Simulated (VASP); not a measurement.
# AgO (F-43m) in VASP: further runs

One crystal, AgO, is run at these levels: PBE; tasks: single point.

All numbers are computed with VASP 6.6.1; they aren't measurements. Logs are shortened: lines on timing, memory, paths and dates and some standing lists are left out, and cuts for length are marked.

## 1. Starting point

It takes space group F-43m (No. 216, cubic). The conventional cell has a = 4.684 Å, b = 4.684 Å, c = 4.684 Å, α = 90.00°, β = 90.00°, γ = 90.00°. Around Ag (site symmetry -43m) lie 4 O at 2.03 Å. Around O (site symmetry -43m) lie 4 Ag at 2.03 Å.

## 2. Single point, PBE

INCAR reads:

```
SYSTEM = AgO
  PREC = Accurate
  ENCUT = 520
  EDIFF = 1E-6
  ISMEAR = -1
  SIGMA = 0.02
  LREAL = .False.
  LASPH = .True.
  NELM = 100
  ALGO = Normal
  ISIF = 2
  LWAVE = .False.
  LCHARG = .True.
  GGA = PE
  LELF = .True.
  LVHAR = .True.
  NBANDS = 16
```

KPOINTS reads:

```
regular mesh
0
Gamma
  8 8 8
  0 0 0
```

POSCAR reads:

```
AgO
1.0
    0.0000000000      2.3419938935      2.3419938935
    2.3419938935      0.0000000000      2.3419938935
    2.3419938935      2.3419938935      0.0000000000
Ag O
1 1
Direct
    0.0000000000      0.0000000000      0.0000000000
    0.2500000000      0.2500000000      0.2500000000
```

Potentials or basis: VASP PAW PBE potentials, release 64 (Ag, O).

Command:

```console
cat potpaw_PBE.64/Ag/POTCAR potpaw_PBE.64/O/POTCAR > POTCAR
mpirun -np 1 vasp_std > vasp.out
```

OUTCAR:

```text
SYSTEM = AgO
   PREC = Accurate
   ENCUT = 520
   EDIFF = 1E-6
   ISMEAR = -1
   LREAL = .False.
   LASPH = .True.
   NELM = 100
   ISIF = 2
   GGA = PE

 ion  position               nearest neighbor table
   1  0.000  0.000  0.000-   2 2.03   2 2.03   2 2.03   2 2.03
   2  0.250  0.250  0.250-   1 2.03   1 2.03   1 2.03   1 2.03

  LATTYP: Found a face centered cubic cell.
 ALAT       =     4.6839877870

  Lattice vectors:

 A1 = (   0.0000000000,   2.3419938935,   2.3419938935)
 A2 = (   2.3419938935,   0.0000000000,   2.3419938935)
 A3 = (   2.3419938935,   2.3419938935,   0.0000000000)

Analysis of symmetry for initial positions (statically):
=====================================================================
 Subroutine PRICEL returns:
 Original cell was already a primitive cell.

 Routine SETGRP: Setting up the symmetry group for a
 face centered cubic supercell.

 Subroutine GETGRP returns: Found 24 space group operations
 (whereof 24 operations were pure point group operations)
 out of a pool of 48 trial point group operations.

The static configuration has the point symmetry T_d .

Analysis of symmetry for dynamics (positions and initial velocities):
=====================================================================
 Subroutine PRICEL returns:
 Original cell was already a primitive cell.

 Routine SETGRP: Setting up the symmetry group for a
 face centered cubic supercell.

 Subroutine GETGRP returns: Found 24 space group operations
 (whereof 24 operations were pure point group operations)
 out of a pool of 48 trial point group operations.

The dynamic configuration has the point symmetry T_d .

 Subroutine INISYM returns: Found 24 space group operations
 (whereof 24 operations are pure point group operations),
 and found     1 'primitive' translations

----------------------------------------------------------------------------------------

                                     Primitive cell

  volume of cell :      25.6914

  direct lattice vectors                    reciprocal lattice vectors
     0.000000000  2.341993894  2.341993894    -0.213493298  0.213493298  0.213493298
     2.341993894  0.000000000  2.341993894     0.213493298 -0.213493298  0.213493298
     2.341993894  2.341993894  0.000000000     0.213493298  0.213493298 -0.213493298

  length of vectors
     3.312079527  3.312079527  3.312079527     0.369781239  0.369781239  0.369781239

  position of ions in fractional coordinates (direct lattice)
     0.000000000  0.000000000  0.000000000
     0.250000000  0.250000000  0.250000000

  ion indices of the primitive-cell ions
   primitive index   ion index
                 1           1
                 2           2

----------------------------------------------------------------------------------------

 KPOINTS: regular mesh

Automatic generation of k-mesh.
 Grid dimensions read from file:
 generate k-points for:    8    8    8

 Generating k-lattice:

  Cartesian coordinates                     Fractional coordinates (reciprocal lattice)
    -0.026686662  0.026686662  0.026686662     0.125000000  0.000000000  0.000000000
     0.026686662 -0.026686662  0.026686662     0.000000000  0.125000000  0.000000000
     0.026686662  0.026686662 -0.026686662     0.000000000  0.000000000  0.125000000

  Length of vectors
     0.046222655  0.046222655  0.046222655

  Shift w.r.t. Gamma in fractional coordinates (k-lattice)
     0.000000000  0.000000000  0.000000000

 Subroutine IBZKPT returns following result:
 ===========================================

 Found     29 irreducible k-points:

 Following reciprocal coordinates:
            Coordinates               Weight
  0.000000  0.000000  0.000000      1.000000
  0.125000  0.000000  0.000000      8.000000
  0.250000  0.000000  0.000000      8.000000
  0.375000  0.000000  0.000000      8.000000
  0.500000  0.000000  0.000000      4.000000
  0.125000  0.125000  0.000000      6.000000
[... 16 lines left out ...]
  0.500000  0.250000  0.125000     48.000000
 -0.375000  0.250000  0.125000     24.000000
 [... further k-points ...]
   k-points           NKPTS =     29   k-points in BZ     NKDIM =     29   number of bands    NBANDS=     16
   number of dos      NEDOS =    301   number of ions     NIONS =      2
   total plane-waves  NPLWV =  21952
   dimension x,y,z NGX =    28 NGY =   28 NGZ =   28
   dimension x,y,z NGXF=    56 NGYF=   56 NGZF=   56
   ions per type =               1   1
   NGX,Y,Z   is equivalent  to a cutoff of  14.05, 14.05, 14.05 a.u.
   NGXF,Y,Z  is equivalent  to a cutoff of  28.11, 28.11, 28.11 a.u.
 SYSTEM =  AgO
   PREC   = accura    normal or accurate (medium, high low for compatibility)
   ISTART =      0    job   : 0-new  1-cont  2-samecut
   ICHARG =      2    charge: 1-file 2-atom 10-const
   ISPIN  =      1    spin polarized calculation?
   LNONCOLLINEAR =      F non collinear calculations
   LSORBIT =      F    spin-orbit coupling
   LASPH  =      T    aspherical Exc in radial PAW
   ENCUT  =  520.0 eV  38.22 Ry    6.18 a.u.   6.16  6.16  6.16*2*pi/ulx,y,z
   NELM   =    100;   NELMIN=  2; NELMDL= -5     # of ELM steps
   EDIFF  = 0.1E-05   stopping-criterion for ELM
   LREAL  =      F    real-space projection
   EDIFFG = 0.1E-04   stopping-criterion for IOM
   NSW    =      0    number of steps for IOM
   IBRION =     -1    ionic relax: 0-MD 1-quasi-New 2-CG
   NFREE  =      0    steps in history (QN), initial steepest desc. (CG)
   ISIF   =      2    stress and relaxation
   ISYM   =      2    0-nonsym 1-usesym 2-fastsym
   POTIM  = 0.5000    time-step for ionic-motion
   TEBEG  =    0.0;   TEEND  =   0.0 temperature during run
   PSTRESS=    0.0 pullay stress
   NELECT =      17.0000    total number of electrons
   NUPDOWN=      -1.0000    fix difference up-down
   EMIN   =  10.00;   EMAX   =-10.00  energy-range for DOS
   EFERMI =   0.00;   METHOD = LEGACY
   ISMEAR =    -1;   SIGMA  =   0.02  broadening in eV -4-tet -1-fermi 0-gaus
   EFERMI_NEDOS =   21; number of points for ismear=-14 and -15
   IALGO  =     38    algorithm
   IMIX   =      4    mixing-type and parameters
     AMIX     =   0.40;   BMIX     =  1.00
     AMIX_MAG =   1.60;   BMIX_MAG =  1.00
  volume/ion in A,a.u.               =      12.85        86.69
  Fermi-wavevector in a.u.,A,eV,Ry     =   1.426578  2.695841 27.689536  2.035123
  Thomas-Fermi vector in A             =   2.546840
   LORBIT       =      0    0 simple, 1 ext, 2 COOP (PROOUT), +10 PAW based schemes
   GGA     = PE    functional components
   LHFCALC =     F    Hartree Fock is set to
   AEXX    =    0.0000 exact exchange contribution
   IVDW    =     0    specifies the selected vdW correction
   LEPSILON=     F    determine dielectric tensor
   LRPA    =     F    only Hartree local field effects (RPA)
 non-spin polarized calculation
  energy-cutoff  :      520.00
  volume of cell :       25.69
 maximum number of plane-waves:       701
 NGX is ok and might be reduce to    28
   NGX = 13   NGY = 13   NGZ = 13

 number of electron      17.0000002 magnetization

 Free energy of the ion-electron system (eV)
  ---------------------------------------------------
  ext. energy  EPLUGINS =         0.00000000
  ---------------------------------------------------
  free energy    TOTEN  =        -6.73013796 eV

  energy without entropy =       -6.72860474  energy(sigma->0) =       -6.72937135

 E-fermi :   6.1585     XC(G=0): -11.4897

 val. band max:        6.0944745020   @ k =   0.3750   0.1250   0.0000
 cond. band min:       6.2036618334   @ k =   0.1250   0.0000   0.0000
 fundamental gap:      0.1091873314
 Fermi energy:         6.1584687857

 k-point     1 :       0.0000    0.0000    0.0000
  band No.  band energies     occupation
      1     -12.9671      2.00000
      2      -0.5965      2.00000
      3      -0.5965      2.00000
      4      -0.5965      2.00000
      5       2.5633      2.00000
      6       2.5633      2.00000
[... 8 lines left out ...]
     15      26.5713      0.00000
     16      26.5713      0.00000

 k-point     2 :       0.1250    0.0000    0.0000
  band No.  band energies     occupation
      1     -12.9017      2.00000
      2      -0.6388      2.00000
      3      -0.5139      2.00000
      4      -0.5139      2.00000
      5       2.5392      2.00000
      6       2.5392      2.00000
[... 8 lines left out ...]
     15      26.0525      0.00000
     16      26.0525      0.00000

 k-point     3 :       0.2500    0.0000    0.0000
  band No.  band energies     occupation
      1     -12.7465      2.00000
      2      -0.5712      2.00000
      3      -0.3300      2.00000
      4      -0.3300      2.00000
      5       2.5475      2.00000
      6       2.5475      2.00000
[... 8 lines left out ...]
     15      25.8519      0.00000
     16      25.8519      0.00000

 k-point     4 :       0.3750    0.0000    0.0000
  band No.  band energies     occupation
      1     -12.5962      2.00000
      2      -0.1807      2.00000
      3      -0.1807      2.00000
      4      -0.1781      2.00000
      5       2.6871      2.00000
      6       2.6871      2.00000
[... 8 lines left out ...]
     15      26.8534      0.00000
     16      26.8534      0.00000
[... 324 lines left out ...]
 k-point    22 :       0.3750    0.2500    0.1250
  band No.  band energies     occupation
      1     -12.6348      2.00000
      2      -0.6709      2.00000
      3      -0.0763      2.00000
      4       0.0100      2.00000
      5       2.2944      2.00000
      6       2.7873      2.00000
[... 8 lines left out ...]
     15      27.2692      0.00000
     16      29.3477      0.00000

 k-point    23 :       0.5000    0.2500    0.1250
  band No.  band energies     occupation
      1     -12.5183      2.00000
      2      -0.3667      2.00000
      3       0.0219      2.00000
      4       0.3546      2.00000
      5       2.4676      2.00000
      6       2.8191      2.00000
[... 8 lines left out ...]
     15      27.0478      0.00000
     16      29.2163      0.00000

 k-point    24 :      -0.3750    0.2500    0.1250
  band No.  band energies     occupation
      1     -12.4712      2.00000
      2      -0.2447      2.00000
      3       0.1052      2.00000
      4       0.6773      2.00000
      5       2.4466      2.00000
      6       2.8216      2.00000
[... 8 lines left out ...]
     15      26.9931      0.00000
     16      29.8040      0.00000

 [... further k-points ...]

------------------------ aborting loop because EDIFF is reached ----------------------------------------

  FORCE on cell =-STRESS in cart. coord.  units (eV):
  Direction    XX          YY          ZZ          XY          YZ          ZX
  --------------------------------------------------------------------------------------
  -------------------------------------------------------------------------------------
  Total        5.6101842      5.6101842      5.6101842      0.0000000      0.0000000      0.0000000
  in kB      349.8649483    349.8649483    349.8649483      0.0000000      0.0000000      0.0000000
  external PRESSURE =     349.8649483 kB  Pullay stress =       0.0000000 kB

 VOLUME and BASIS-vectors are now :
 -----------------------------------------------------------------------------
  energy-cutoff  :      520.00
  volume of cell :       25.69
      direct lattice vectors                 reciprocal lattice vectors
     0.000000000  2.341993894  2.341993894    -0.213493298  0.213493298  0.213493298
     2.341993894  0.000000000  2.341993894     0.213493298 -0.213493298  0.213493298
     2.341993894  2.341993894  0.000000000     0.213493298  0.213493298 -0.213493298

 POSITION                                       TOTAL-FORCE (eV/Angst)
 -----------------------------------------------------------------------------------
      0.00000      0.00000      0.00000         0.000000      0.000000      0.000000
      1.17100      1.17100      1.17100        -0.000000     -0.000000     -0.000000
 -----------------------------------------------------------------------------------
    total drift:                                0.000000      0.000000      0.000000

  FREE ENERGIE OF THE ION-ELECTRON SYSTEM (eV)
  ---------------------------------------------------
  free  energy   TOTEN  =        -6.7301379625 eV

  energy  without entropy=       -6.7286047366  energy(sigma->0) =       -6.72937135
```

Wall time 14 s (1 thread of Intel Xeon Platinum 8488C (Sapphire Rapids), shared host); peak memory 0.16 GiB.

What came out:

```
Free energy            : -6.7301 eV
Pressure               : 35.0 GPa
Band gap on the k mesh : none (metal or under the smearing width)
```

Levels at points of the mesh, in eV from the Fermi level:
```csv
k point,band 5,band 6,band 7,band 8,band 9,band 10,band 11,band 12,band 13,band 14
"(0.00, 0.00, 0.00)",-3.60,-3.60,0.16,1.01,1.01,1.01,14.60,14.60,14.60,19.35
"(0.50, 0.00, 0.00)",-3.36,-3.36,-3.07,-0.07,-0.07,5.70,7.21,14.56,14.56,16.90
"(0.50, 0.50, 0.00)",-3.81,-3.16,-2.04,-1.62,-1.62,6.26,9.75,12.00,14.24,14.24
```

Caveat: the pressure on the cell as given is tens of GPa; an odd number of electrons without spin polarisation forces a metal; a magnetic or distorted state may lie lower.

## 3. Single point, PBE

This run uses another cell than the first one, of 14.34 Å³/atom, 1.116 times its volume.

INCAR reads:

```
PREC = Accurate
ENCUT = 520
EDIFF = 1E-7
ISMEAR = -1
SIGMA = 0.02
LREAL = F
LASPH = T
NELM = 100
ALGO = Fast
ISIF = 2
LWAVE = F
LCHARG = F
GGA = PE
NBANDS = 16
```

KPOINTS reads:

```
Automatic mesh
0
Gamma
  8 8 8
```

POSCAR reads:

```
AgO
1.0
    0.0000000000      2.4292169523      2.4292169523
    2.4292169523      0.0000000000      2.4292169523
    2.4292169523      2.4292169523      0.0000000000
Ag O
1 1
Direct
    0.0000000000      0.0000000000      0.0000000000
    0.2500000000      0.2500000000      0.2500000000
```

Potentials or basis: VASP PAW PBE potentials, release 64 (Ag, O).

Command:

```console
cat potpaw_PBE.64/Ag/POTCAR potpaw_PBE.64/O/POTCAR > POTCAR
mpirun -np 1 vasp_std > vasp.out
```

Run time: 17 s. Hardware: 1 thread of Intel Xeon Platinum 8488C (Sapphire Rapids), shared host; peak memory 0.15 GiB.

It converged, with:

| Quantity | Value |
| --- | --- |
| Free energy | -7.1642 eV |
| Pressure | 13.4 GPa |
| Band gap on the k mesh | none (metal or under the smearing width) |

Levels at points of the mesh, in eV from the Fermi level:
```tsv
k point	band 7	band 8	band 9	band 10	band 11	band 12
(0.00, 0.00, 0.00)	0.34	0.87	0.87	0.87	14.08	14.08
(0.50, 0.00, 0.00)	-2.79	-0.04	-0.04	5.53	6.98	13.95
(0.50, 0.50, 0.00)	-1.83	-1.39	-1.39	6.09	9.04	11.62
```

Caveat: an odd number of electrons without spin polarisation forces a metal; a magnetic or distorted state may lie lower.
